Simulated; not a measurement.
Input and command of a calculation (plane waves; scalar-relativistic PAW potentials unless the input names others):

```yaml
crystal:
  lattice:
    - [0.0, 3.2635008, 3.2635008]
    - [3.2635008, 0.0, 3.2635008]
    - [3.2635008, 3.2635008, 0.0]
  atoms:
    - { symbol: Mg, position: [0.25, 0.25, 0.25] }
    - { symbol: Mg, position: [0.75, 0.75, 0.75] }
    - { symbol: Si, position: [0.0, 0.0, 0.0] }
basis:
  ecutwfc: 420
kpoints:
  mp_grid: { grid: [10, 10, 10] }
hamiltonian:
  xc: pbe
  pseudopotentials: { kind: nc }
scf:
  occupations: { method: gaussian, width: 0.05 }
  max_iter: 80
output:
  forces: true
  eigenvalues: true
  stress: true
magnetization:
  spin_polarized: true
  spin_orbit: true
```

```bash
dft run input.yaml --threads 1 --pin off --max-ram 1331MiB --backend cpu --events-out ev --progress --plain --runs-dir out
```

Task: What will the program do with this input?

Result: The program refuses it, because of spin-orbit coupling on scalar files and without noncollinear: true (magnetization: not typed → {"spin_polarized": true, "spin_orbit": true}; hamiltonian.pseudopotentials: not typed → {"kind": "nc"}). Without those keys it is accepted.

Abridged log:
```
Error: 2 input errors — fix all and re-run
  1. inconsistent input (magnetization.spin_orbit, magnetization.noncollinear): true requires noncollinear: true — spin–orbit coupling acts on 2-spinor wavefunctions; set both flags
  2. inconsistent input (magnetization.spin_orbit, hamiltonian.pseudopotentials.kind): true requires a fully-relativistic hamiltonian.pseudopotentials.kind (nc_fr or paw_fr), or kind: all_electron without datasets and paw, which then solves Dirac's equation on LAPW. paw_fr resolves this project's PAW files (source: dft) by j as it reads them
```